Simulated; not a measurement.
Crystal: ZrS.

```xyz
2
Lattice="0.0000 2.6250 2.6250 2.6250 0.0000 2.6250 2.6250 2.6250 0.0000" Properties=species:S:1:pos:R:3 pbc="T T T"
Zr    0.0000    0.0000    0.0000
S     2.6250    2.6250    2.6250
```

Base run:

```yaml
Program: an electronic-structure code
Functional: r2SCAN
Potentials_or_basis: all-electron LAPW, scalar-relativistic
Cutoff: 212 eV (chosen from the basis error)
Basis_error_allowed: 0.001 eV/atom
k_mesh: 9 × 9 × 9
Occupations: fermi-dirac, width 0.05 eV
Spin: no spin polarisation
```

Its results: pressure -2.0 GPa.

Q: The run is repeated on the same cell with these changes: functional from r2SCAN to BLYP. What comes out?

A: Pressure 5.4 GPa.

Of two timed runs behind this (inputs of 2 atoms), the shorter took 7.7 s of wall time and the longer 11 s, on one thread of Arm Neoverse V2. The hosts were shared, so the times are rough. The program was a development build.
